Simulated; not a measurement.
# Sn2S3 (Ottemannite): further runs on the relaxed cell, part 2 of 2

Aim: for Sn2S3 (Ottemannite), see how the gap depends on the functional.

DFT PBE+D3(BJ), scalar-relativistic, plane waves, PAW. The steps go on from the part before. Steps at another level of theory say so in their titles or inputs.

## (3) Level of theory: PBE+D3(BJ) with spin-orbit coupling

Contents of input.yaml:

```yaml
crystal:
  lattice:
    - [8.7872450017, 0.0, 0.0]
    - [0.0, 3.7854245931, 0.0]
    - [0.0, 0.0, 13.8154225186]
  atoms:
    - { symbol: Sn, position: [0.1681647474, 0.25, 0.0519603604] }
    - { symbol: Sn, position: [0.3318352526, 0.75, 0.5519603604] }
    - { symbol: Sn, position: [0.6681647474, 0.25, 0.4480396396] }
    - { symbol: Sn, position: [0.8318352526, 0.75, 0.9480396396] }
    - { symbol: Sn, position: [0.4954214009, 0.75, 0.1699895023] }
    - { symbol: Sn, position: [0.0045785991, 0.25, 0.6699895023] }
    - { symbol: Sn, position: [0.9954214009, 0.75, 0.3300104977] }
    - { symbol: Sn, position: [0.5045785991, 0.25, 0.8300104977] }
    - { symbol: S, position: [0.9822684208, 0.75, 0.1090314191] }
    - { symbol: S, position: [0.5177315792, 0.25, 0.6090314191] }
    - { symbol: S, position: [0.4822684208, 0.75, 0.3909685809] }
    - { symbol: S, position: [0.0177315792, 0.25, 0.8909685809] }
    - { symbol: S, position: [0.3436603236, 0.75, 0.9921111582] }
    - { symbol: S, position: [0.1563396764, 0.25, 0.4921111582] }
    - { symbol: S, position: [0.8436603236, 0.75, 0.5078888418] }
    - { symbol: S, position: [0.6563396764, 0.25, 0.0078888418] }
    - { symbol: S, position: [0.2926864502, 0.25, 0.2154392425] }
    - { symbol: S, position: [0.2073135498, 0.75, 0.7154392425] }
    - { symbol: S, position: [0.7926864502, 0.25, 0.2845607575] }
    - { symbol: S, position: [0.7073135498, 0.75, 0.7845607575] }
basis:
  ecutwfc: 420
kpoints:
  mp_grid: { grid: [4, 10, 4] }
  band_path:
    path:
      - [[0.0, 0.0, 0.0], [0.5, 0.0, 0.0], [0.5, 0.5, 0.0], [0.0, 0.5, 0.0], [0.0, 0.0, 0.0], [0.0, 0.0, 0.5], [0.5, 0.0, 0.5], [0.5, 0.5, 0.5], [0.0, 0.5, 0.5], [0.0, 0.0, 0.5]]
      - [[0.5, 0.0, 0.0], [0.5, 0.0, 0.5]]
      - [[0.0, 0.5, 0.0], [0.0, 0.5, 0.5]]
      - [[0.5, 0.5, 0.0], [0.5, 0.5, 0.5]]
    npoints: 10
hamiltonian:
  xc: pbe
  dispersion: d3bj
scf:
  occupations: { method: gaussian, width: 0.02 }
output:
  forces: true
  stress: true
  eigenvalues: true
  populations: true
  dos: { projected: true, de: 0.02 }
  bader: false
  write_density: true
  write_potential: true
  elf: true
  volumetric_format: npy
magnetization:
  noncollinear: true
  spin_orbit: true
```

Run with:

```bash
$ dft run input.yaml --threads 8 --pin off --max-ram 22528MiB --backend cpu --events-out ev --progress --plain --runs-dir out
```

Standard output:

```text
Warning: RAYON_NUM_THREADS=8 ignored (pool sized by the plan → 8); use --threads N
Engine: dft, x86_64-unknown-linux-gnu
Pseudopotentials: kind: paw_fr
Pseudopotential: Sn, paw_fr, valence charge 14, recommended cutoff 420 eV (normal), Sn.paw#standard-fr
Pseudopotential: S, paw_fr, valence charge 6, recommended cutoff 420 eV (normal), S.paw#standard-fr
Functional definition: PBE
  parameter kappa = 0.804
  parameter beta = 0.06672455060314922
  exchange = pbe_x(kappa = kappa, mu = beta*pi^2/3)
  correlation = pbe_c(beta = beta)
non-collinear run that drives no moment, with spin-orbit: no starting moment large enough to seed its density (crystal.atoms[].spin), no starting occupations that ask for one, no magnetisation constraint and no magnetic field, so the semilocal B_xc is pinned to zero
Crystal: 20 atoms, lattice volume = 459.549 Å³
Basis set: ecut = 420 eV, 8947 PW (Γ), exchange–correlation on 120×54×192 points (8 copies of the dense FFT grid, shifted against one another)
Bands: 224, of which v1, the nominal top of the filled ones, is band 184 counted from 1 (183 counted from 0)
Symmetry: 8 space group operations + 8 with time reversal
Magnetic group: BNS 62.442 (UNI 540), of the structure as read, at distance tolerance 7.7e-5 Å
k-points: 54 of 160
Projection manifold: j_resolved (fully-relativistic pseudo-atomic orbitals)
Non-local potential: Sn, projectors of the file, l = 0: 2, l = 1: 4, l = 2: 4, l = 3: 4
Non-local potential: S, projectors of the file, l = 0: 2, l = 1: 4, l = 2: 4
PAW form: soft (Blöchl's): semilocal exchange-correlation on the pseudo side does not see the compensation charge
PAW one-centre angular grid: Sn, 590 points (default); XC on 64 Gauss nodes
PAW one-centre angular grid: S, 110 points (default); XC on 64 Gauss nodes
Initial density: superposition of atomic densities (chi_scale 0.1, normalization cell, long waves kept (reshape's long-wave potential 0.04 eV rms))
Initial wavefunctions: pseudopotential atomic-orbital guess
Functional: x = pbe(κ = 0.804, μ = 0.2195149727645171), c = pbe(β = 0.06672455060314922)
SCF iter   1: F=—  HF=-59051.090199 eV  |F-HF|=—  |Δ(HF+E_count)|=         —  Δρ=3.05e-2  dr2=4.12e0  dr2_m=0.00e0 (ungated)  ethr=3.10e-3  |M|=0.00e0 ∫|m|=0.00e0 μB  |m|>n=0.0e0 m-floor=0.0e0 τ_xc=0.0e0  β_m=0.30  ⟨swp⟩=6.1  Hψ=27591  notcnv=0  defer=654
preconditioner: auto → Resta (q_TF=auto, 2.342 Å⁻¹)  ε∞=3.2  [insulator: Δε(μ)=0.755 eV  Ē_g=15.799 eV  σ=0.020 eV  W_gap=1.00  n_scr=110 (ndim 8)  ℏωp=23.5 eV  f_vac=0.000  D(μ)=0.00/eV (n_scr^D=0)  ε∞_Penn≈3.2]
spin=Noncollinear: Resta preconditioning applied to the charge; magnetization (m_x, m_y, m_z) channels mix plain (no charge-response kernel on spin).
SCF iter   2: F=—  HF=-59050.480981 eV  |F-HF|=—  |Δ(HF+E_count)|=   6.09e-1  Δρ=2.14e-2  dr2=1.82e0  dr2_m=0.00e0 (ungated)  ethr=2.24e-3  |M|=0.00e0 ∫|m|=0.00e0 μB  |m|>n=0.0e0 m-floor=0.0e0 τ_xc=0.0e0  β_m=0.59  ⟨swp⟩=1.1  Hψ=6973  notcnv=0  defer=1292
SCF iter   3: F=—  HF=-59050.165892 eV  |F-HF|=—  |Δ(HF+E_count)|=   3.15e-1  Δρ=4.00e-3  dr2=6.01e-2  dr2_m=0.00e0 (ungated)  ethr=9.90e-4  |M|=0.00e0 ∫|m|=0.00e0 μB  |m|>n=0.0e0 m-floor=0.0e0 τ_xc=0.0e0  β_m=0.68  ⟨swp⟩=2.1  Hψ=7924  notcnv=0  defer=1756
SCF iter   4: F=—  HF=-59050.178662 eV  |F-HF|=—  |Δ(HF+E_count)|=   1.28e-2  Δρ=1.02e-3  dr2=7.49e-3  dr2_m=0.00e0 (ungated)  ethr=3.27e-5  |M|=0.00e0 ∫|m|=0.00e0 μB  |m|>n=0.0e0 m-floor=0.0e0 τ_xc=0.0e0  β_m=0.72  ⟨swp⟩=2.0  Hψ=7983  notcnv=0  defer=1756
SCF iter   5: F=—  HF=-59050.181074 eV  |F-HF|=—  |Δ(HF+E_count)|=   2.41e-3  Δρ=4.24e-4  dr2=1.42e-3  dr2_m=0.00e0 (ungated)  ethr=4.07e-6  |M|=0.00e0 ∫|m|=0.00e0 μB  |m|>n=0.0e0 m-floor=0.0e0 τ_xc=0.0e0  β_m=0.76  ⟨swp⟩=2.0  Hψ=7106  notcnv=0  defer=1756
SCF iter   6: F=—  HF=-59050.181537 eV  |F-HF|=—  |Δ(HF+E_count)|=   4.63e-4  Δρ=1.62e-4  dr2=1.91e-4  dr2_m=0.00e0 (ungated)  ethr=7.71e-7  |M|=0.00e0 ∫|m|=0.00e0 μB  |m|>n=0.0e0 m-floor=0.0e0 τ_xc=0.0e0  β_m=0.79  ⟨swp⟩=2.0  Hψ=7255  notcnv=0  defer=1756
SCF iter   7: F=—  HF=-59050.181657 eV  |F-HF|=—  |Δ(HF+E_count)|=   1.20e-4  Δρ=4.15e-5  dr2=9.77e-6  dr2_m=0.00e0 (ungated)  ethr=1.04e-7  |M|=0.00e0 ∫|m|=0.00e0 μB  |m|>n=0.0e0 m-floor=0.0e0 τ_xc=0.0e0  β_m=0.85  ⟨swp⟩=2.0  Hψ=7672  notcnv=0  defer=1756
SCF iter   8: F=—  HF=-59050.181545 eV  |F-HF|=—  |Δ(HF+E_count)|=   1.11e-4  Δρ=1.28e-5  dr2=1.15e-6  dr2_m=0.00e0 (ungated)  ethr=5.31e-9  |M|=0.00e0 ∫|m|=0.00e0 μB  |m|>n=0.0e0 m-floor=0.0e0 τ_xc=0.0e0  β_m=0.85  ⟨swp⟩=2.0  Hψ=8840  notcnv=0  defer=1756
SCF iter   9: F=-59050.181546 eV  HF=-59050.181546 eV  |F-HF|=3.36e-8  |Δ(HF+E_count)|=   8.57e-7  Δρ=2.83e-6  dr2=4.76e-8  dr2_m=0.00e0 (ungated)  ethr=5.43e-11  |M|=0.00e0 ∫|m|=0.00e0 μB  |m|>n=0.0e0 m-floor=0.0e0 τ_xc=0.0e0  ⟨swp⟩=15.2  Hψ=50720  notcnv=0
SCF 1 converged in 9 iterations: F = -59050.181546 eV  dr2 = 4.76e-8
NSCF: frozen V_eff on 124 k-points
SCF converged after 9 iterations
Magnetization: |M| = 0.0000 μB,  M = (+0.0000, +0.0000, +0.0000) μB
Absolute magnetization: 0.0000 μB (∫|m|)
  site 0: m = (+0.0000, +0.0000, +0.0000) μB, |m| = 0.0000 μB  (R = 1.04 Å)
  site 1: m = (+0.0000, +0.0000, +0.0000) μB, |m| = 0.0000 μB  (R = 1.04 Å)
  site 2: m = (+0.0000, +0.0000, +0.0000) μB, |m| = 0.0000 μB  (R = 1.04 Å)
  site 3: m = (+0.0000, +0.0000, +0.0000) μB, |m| = 0.0000 μB  (R = 1.04 Å)
  site 4: m = (+0.0000, +0.0000, +0.0000) μB, |m| = 0.0000 μB  (R = 1.10 Å)
  site 5: m = (+0.0000, +0.0000, +0.0000) μB, |m| = 0.0000 μB  (R = 1.10 Å)
  site 6: m = (+0.0000, +0.0000, +0.0000) μB, |m| = 0.0000 μB  (R = 1.10 Å)
  site 7: m = (+0.0000, +0.0000, +0.0000) μB, |m| = 0.0000 μB  (R = 1.10 Å)
  site 8: m = (+0.0000, +0.0000, +0.0000) μB, |m| = 0.0000 μB  (R = 1.07 Å)
  site 9: m = (+0.0000, +0.0000, +0.0000) μB, |m| = 0.0000 μB  (R = 1.07 Å)
  site 10: m = (+0.0000, +0.0000, +0.0000) μB, |m| = 0.0000 μB  (R = 1.07 Å)
  site 11: m = (+0.0000, +0.0000, +0.0000) μB, |m| = 0.0000 μB  (R = 1.07 Å)
  site 12: m = (+0.0000, +0.0000, +0.0000) μB, |m| = 0.0000 μB  (R = 1.06 Å)
  site 13: m = (+0.0000, +0.0000, +0.0000) μB, |m| = 0.0000 μB  (R = 1.06 Å)
  site 14: m = (+0.0000, +0.0000, +0.0000) μB, |m| = 0.0000 μB  (R = 1.06 Å)
  site 15: m = (+0.0000, +0.0000, +0.0000) μB, |m| = 0.0000 μB  (R = 1.06 Å)
  site 16: m = (+0.0000, +0.0000, +0.0000) μB, |m| = 0.0000 μB  (R = 1.04 Å)
  site 17: m = (+0.0000, +0.0000, +0.0000) μB, |m| = 0.0000 μB  (R = 1.04 Å)
  site 18: m = (+0.0000, +0.0000, +0.0000) μB, |m| = 0.0000 μB  (R = 1.04 Å)
  site 19: m = (+0.0000, +0.0000, +0.0000) μB, |m| = 0.0000 μB  (R = 1.04 Å)
Free energy (F): -59050.181546 eV
Harris-Foulkes:  -59050.181546 eV  (|F-HF|=3.36e-8)
Internal energy: -59050.181546 eV  (E = F + TS)
E sigma→0 (E₀):  -59050.181546 eV
Fermi energy:    8.204380 eV
--- Per-component energies (eV) ---
  E_band       = -842.029184
  E_kinetic    = 2772.311307
  E_local      = -10030.158774  (includes V_loc(G=0)·N_el)
  E_nonlocal   = 92.046999
  E_hartree    = 5527.106328
  E_xc         = -4224.117840
  E_vxc        = -1813.709628  (∫ρ·V_xc dr)
  E_paw        = -40322.287584  (= ΣΔE_a)
  E_vpaw       = -2916.737939  (= ΣTr[D̂ρ^β])
  E_aug_tail   = 0.000016  (compensation charges beyond the density's cutoff)
  E_ewald      = -12858.308201
  E_disp       = -6.773799  (pairwise vdW)
  E_smearing   = -0.000000  (= −TS)
  E_closure    = -0.000000  (closes the sum)
  Σ components = -59050.181546   (vs F -59050.181546, Δ=0.00e0)
--- Forces (eV/Å), atoms counted from 1 ---
  atom   1  Sn     0.00441425     0.00000000    -0.00218032
  atom   2  Sn    -0.00441425     0.00000000    -0.00218032
  atom   3  Sn     0.00441425     0.00000000     0.00218032
  atom   4  Sn    -0.00441425     0.00000000     0.00218032
  atom   5  Sn    -0.01481867     0.00000000    -0.00337142
  atom   6  Sn     0.01481867    -0.00000000    -0.00337142
  atom   7  Sn    -0.01481867     0.00000000     0.00337142
  atom   8  Sn     0.01481867     0.00000000     0.00337142
  atom   9  S      0.00136951     0.00000000    -0.00295095
  atom  10  S     -0.00136951     0.00000000    -0.00295095
  atom  11  S      0.00136951     0.00000000     0.00295095
  atom  12  S     -0.00136951     0.00000000     0.00295095
  atom  13  S     -0.00122489     0.00000000     0.00657751
  atom  14  S      0.00122489     0.00000000     0.00657751
  atom  15  S     -0.00122489     0.00000000    -0.00657751
  atom  16  S      0.00122489     0.00000000    -0.00657751
  atom  17  S      0.00977948     0.00000000    -0.00378418
  atom  18  S     -0.00977948    -0.00000000    -0.00378418
  atom  19  S      0.00977948     0.00000000     0.00378418
  atom  20  S     -0.00977948     0.00000000     0.00378418
  max |Σ_I F_I| component: 2.71e-18 eV/Å
--- Stress (GPa, compression-positive) ---
       -0.045847       0.000000       0.000000
        0.000000      -0.050438       0.000000
        0.000000       0.000000      -0.010447
  P = ⅓ Tr σ = -0.0356 GPa (-0.356 kbar)
--- Band table (eV; the first three rows and the last of 54) ---
  k-point 0: bands = ["-14.5261", "-14.5261", "-14.5261", "-14.5261", "-14.5234", "-14.5234", "-14.5234", "-14.5234", "-14.5160", "-14.5160", "-14.5160", "-14.5160", "-14.5127", "-14.5127", "-14.5127", "-14.5127", "-13.7394", "-13.7394", "-13.7391", "-13.7391", "-13.7388", "-13.7388", "-13.7384", "-13.7384", "-13.6935", "-13.6935", "-13.6932", "-13.6932", "-13.6927", "-13.6927", "-13.6925", "-13.6925", "-13.5159", "-13.5159", "-13.5154", "-13.5154", "-13.5094", "-13.5094", "-13.5092", "-13.5092", "-13.4920", "-13.4920", "-13.4918", "-13.4918", "-13.4889", "-13.4889", "-13.4887", "-13.4887", "-13.4589", "-13.4589", "-13.4588", "-13.4588", "-13.4461", "-13.4461", "-13.4461", "-13.4461", "-12.7143", "-12.7143", "-12.7142", "-12.7142", "-12.7134", "-12.7134", "-12.7132", "-12.7132", "-12.6696", "-12.6696", "-12.6691", "-12.6691", "-12.6687", "-12.6687", "-12.6683", "-12.6683", "-12.6524", "-12.6524", "-12.6521", "-12.6521", "-12.6517", "-12.6517", "-12.6515", "-12.6515", "-6.5156", "-6.5156", "-6.3396", "-6.3396", "-5.6316", "-5.6316", "-5.4071", "-5.4071", "-5.2258", "-5.2258", "-5.0159", "-5.0159", "-4.7426", "-4.7426", "-4.6594", "-4.6594", "-4.4925", "-4.4925", "-4.4182", "-4.4182", "-4.2345", "-4.2345", "-3.9888", "-3.9888", "0.5797", "0.5797", "0.6024", "0.6024", "0.7606", "0.7606", "0.9471", "0.9471", "1.0603", "1.0603", "1.6167", "1.6167", "1.6212", "1.6212", "2.8238", "2.8238", "3.0842", "3.0842", "3.2969", "3.2969", "3.7711", "3.7711", "3.8014", "3.8014", "4.2263", "4.2263", "4.3178", "4.3178", "4.3983", "4.3983", "4.4979", "4.4979", "4.9014", "4.9014", "5.1950", "5.1950", "5.2649", "5.2649", "5.4012", "5.4012", "5.4545", "5.4545", "5.7762", "5.7762", "5.8007", "5.8007", "5.8595", "5.8595", "6.0088", "6.0088", "6.0816", "6.0816", "6.1131", "6.1131", "6.1763", "6.1763", "6.1884", "6.1884", "6.2091", "6.2091", "6.3411", "6.3411", "6.4082", "6.4082", "6.4336", "6.4336", "6.5118", "6.5118", "6.5734", "6.5734", "6.6633", "6.6633", "6.7386", "6.7386", "7.1827", "7.1827", "7.9099", "7.9099", "7.9555", "7.9555", "8.7501", "8.7501", "8.8769", "8.8769", "8.8870", "8.8870", "9.1653", "9.1653", "10.2391", "10.2391", "10.3517", "10.3517", "10.6462", "10.6462", "10.7637", "10.7637", "11.1076", "11.1076", "11.1721", "11.1721", "11.4220", "11.4220", "11.5380", "11.5380", "11.5780", "11.5780", "11.6547", "11.6547", "11.7678", "11.7678", "11.7684", "11.7684", "11.9681", "11.9681", "12.0519", "12.0519", "12.2498", "12.2498", "12.4688", "12.4688"]
[... 3 lines left out ...]
--- Löwdin populations: 20 sites ---
  site symbol       q [e]
     0     Sn     13.2118
     1     Sn     13.2118
     2     Sn     13.2118
     3     Sn     13.2118
     4     Sn     13.5448
     5     Sn     13.5448
     6     Sn     13.5448
     7     Sn     13.5448
     8      S      6.3263
     9      S      6.3263
    10      S      6.3263
    11      S      6.3263
    12      S      6.3604
    13      S      6.3604
    14      S      6.3604
    15      S      6.3604
    16      S      6.3446
    17      S      6.3446
    18      S      6.3446
    19      S      6.3446
  spilling = 0.004613 (of n_electrons = 184.000000)
```

It took 13 min on 8 threads of Intel Xeon Platinum 8259CL at 2.50GHz (Skylake/Cascade Lake), shared host; peak memory 20 GiB.

Site by site:

```tsv
atom	Löwdin electrons
Sn1	13.21
Sn2	13.21
Sn3	13.21
Sn4	13.21
Sn5	13.54
Sn6	13.54
Sn7	13.54
Sn8	13.54
S9	6.33
S10	6.33
S11	6.33
S12	6.33
S13	6.36
S14	6.36
S15	6.36
S16	6.36
S17	6.34
S18	6.34
S19	6.34
S20	6.34
```

The Löwdin counts miss 0.85 of the 184 electrons, which the atomic orbitals do not span, so they are no charges.

From bands.tsv, the levels nearest the gap at the path's corners, in eV from the valence-band top:

```tsv
point	band 181	band 182	band 183	band 184	band 185	band 186	band 187	band 188
Γ	-0.10	-0.10	-0.05	-0.05	0.74	0.74	0.87	0.87
X	-0.65	-0.65	-0.65	-0.65	0.64	0.64	0.64	0.64
S	-1.27	-1.27	-1.27	-1.27	1.08	1.08	1.08	1.08
Y	-1.00	-1.00	-1.00	-1.00	0.86	0.86	0.86	0.86
Γ	-0.10	-0.10	-0.05	-0.05	0.74	0.74	0.87	0.87
Z	-0.07	-0.07	-0.07	-0.07	0.46	0.46	0.46	0.46
U	-0.59	-0.59	-0.59	-0.59	0.48	0.48	0.48	0.48
R	-1.32	-1.32	-1.32	-1.32	0.96	0.96	0.96	0.96
T	-1.01	-1.01	-1.01	-1.01	0.45	0.45	0.45	0.45
Z	-0.07	-0.07	-0.07	-0.07	0.46	0.46	0.46	0.46
X	-0.65	-0.65	-0.65	-0.65	0.64	0.64	0.64	0.64
U	-0.59	-0.59	-0.59	-0.59	0.48	0.48	0.48	0.48
Y	-1.00	-1.00	-1.00	-1.00	0.86	0.86	0.86	0.86
T	-1.01	-1.01	-1.01	-1.01	0.45	0.45	0.45	0.45
S	-1.27	-1.27	-1.27	-1.27	1.08	1.08	1.08	1.08
R	-1.32	-1.32	-1.32	-1.32	0.96	0.96	0.96	0.96
```

Highest filled and lowest empty level along the path:

```
distance (1/Å)  highest filled (eV)  lowest empty (eV)
          0.00                -0.05               0.74
          0.14                -0.03               0.67
          0.29                -0.40               0.62
          0.52                -0.52               0.90
          0.86                -0.75               0.93
          1.19                -1.27               1.08
          1.33                -1.21               0.99
          1.47                -1.03               0.88
          1.71                -0.95               0.83
          2.04                -0.58               0.99
          2.37                -0.05               0.74
          2.47                -0.07               0.59
          2.56                -0.05               0.46
          2.67                -0.09               0.46
          2.82                -0.32               0.47
          2.96                -0.59               0.48
          3.29                -0.62               1.19
          3.62                -1.17               0.96
          3.86                -1.25               0.78
          4.00                -1.08               0.49
          4.15                -1.01               0.45
          4.48                -0.94               0.70
          4.81                -0.18               0.71
          5.00                -0.64               0.64
          5.09                -0.61               0.56
          5.18                -0.59               0.48
          5.25                -1.00               0.77
          5.34                -0.99               0.54
          5.43                -1.01               0.45
          5.50                -1.29               1.05
          5.59                -1.31               0.98
```

Counts of states by energy window (eV from the valence-band top), total and by projection:

```
from  to  total  Sn 5s  Sn 5p  S 3s   S 3p
  -8  -7   7.21   3.76   0.11  0.60   2.71
  -7  -6   6.96   3.42   0.25  0.83   2.42
  -6  -5   5.68   0.68   1.36  0.41   3.18
  -5  -4   9.10   0.25   2.37  0.34   6.05
  -4  -3  13.08   0.25   3.00  0.35   9.34
  -3  -2  14.68   0.32   2.13  0.25  11.78
  -2  -1  18.09   0.88   1.23  0.14  15.54
  -1   0   4.76   1.02   0.58  0.05   3.04
   0   1   3.30   1.05   0.32  0.07   1.68
   1   2   5.36   1.51   0.82  0.18   2.59
   2   3   7.40   0.23   4.69  0.64   1.33
   3   4  12.20   0.27   7.54  0.56   2.45
```

The solved bands begin to run out at 4.2 eV, so nothing above is shown.

Below -8 eV lie 104 or so more states.

Density in a lattice plane of the grid's cell (edges 8.79 and 13.82 Å, at 0.250 of the third edge), which holds Sn and S.

Ten even steps from '0' (0.02 e/Å³) to '9' (13.14 e/Å³):
```
0000000000000000
0000000000000000
0000000282000000
0000000151000000
0000000000000000
5100000000000001
8200000000000002
0000000000000000
0000000000000000
0000000000010000
0000000000691000
0000000000110000
0000000000000000
0000000000000000
0000000000000000
0000000000000000
0000000000000000
0011000000000000
0069100000000000
0001000000000000
```
Columns run along the first of these edges and rows up along the second, over one cell in 16 and 20 even steps from the bottom left corner. Atoms in the plane (fractional): Sn at (0.17, 0.05), Sn at (0.67, 0.45), Sn at (0.00, 0.67), Sn at (0.50, 0.83), S at (0.52, 0.61), S at (0.02, 0.89), S at (0.16, 0.49), S at (0.66, 0.01), S at (0.29, 0.22), S at (0.79, 0.28).

ELF in the same plane.

Ten even steps from ' ' (0.00) to '@' (0.89):
```
%%@@##::..      ::%%@@%%**..::##
  ++@@==    --==--::--::..  **%%
%%@@@@--  --++::  ..::      ==%%
****::    ::++--  ::::..      --
--::..      --==--::..      --==
  ::::..      --****::    ::++--
  ..::      ==%%%%@@@@--  --++::
--::--::..  **%%  ++@@==    --==
::%%@@%%**..::##%%@@##::..      
++@@::..@@==  ..::--::::::..    
--@@@@@@@@--    ..::    ::::    
  --####==      ..::::::::--..  
                  ..::**@@%%##--
..    ==@@%%++      --@@++..@@**
    --@@@@##@@++    --@@@@##@@++
    --@@++..@@**..    ==@@%%++  
  ..::**@@%%##--                
..::::::::--..    --####==      
..::    ::::    --@@@@@@@@--    
::--::::::..    ++@@::..@@==  ..
```
Columns run along the first of these edges and rows up along the second, over one cell in 16 and 20 even steps from the bottom left corner. Atoms in the plane (fractional): Sn at (0.17, 0.05), Sn at (0.67, 0.45), Sn at (0.00, 0.67), Sn at (0.50, 0.83), S at (0.52, 0.61), S at (0.02, 0.89), S at (0.16, 0.49), S at (0.66, 0.01), S at (0.29, 0.22), S at (0.79, 0.28).

Both are smooth fields of the valence electrons: close to the nuclei they are not physical.

Maxima of ELF outside the ion cores: 0.92 beside S, off the lines to its neighbours, 0.8 Å from S; 0.89 in the shell around S, 0.8 Å from S; 0.88 on the S–Sn line, 0.9 Å from S.

## (4) The levels side by side

```tsv
level	gap (eV)	pressure (GPa)	CPU time	against the first
PBE+D3(BJ)	0.45	0.0	16 min	× 1
r2SCAN	0.62	0.7	28 min	× 1.7
PBE+D3(BJ) with spin-orbit coupling	0.45	0.0	1.7 h	× 6.2
```

All at the geometry relaxed with the first. The spin-orbit run may use another mesh or path, so its gap and time are not quite like for like.

## (5) Outcome

The summary covers parts 1 to 2.

| quantity | value |
| --- | --- |
| gap (r2SCAN) | 0.62 eV, indirect on the path |
| gap (PBE+D3(BJ) with spin-orbit coupling) | 0.45 eV, indirect on the path |

The gap runs from 0.45 eV with PBE+D3(BJ) to 0.62 eV with r2SCAN. Spin-orbit coupling moves it by +0.00 eV. At this fixed cell r2SCAN gives 0.7 GPa, so it would relax to a larger volume. PBE+D3(BJ) with spin-orbit coupling cost 6.2 times the CPU time of PBE+D3(BJ) on a shared host.
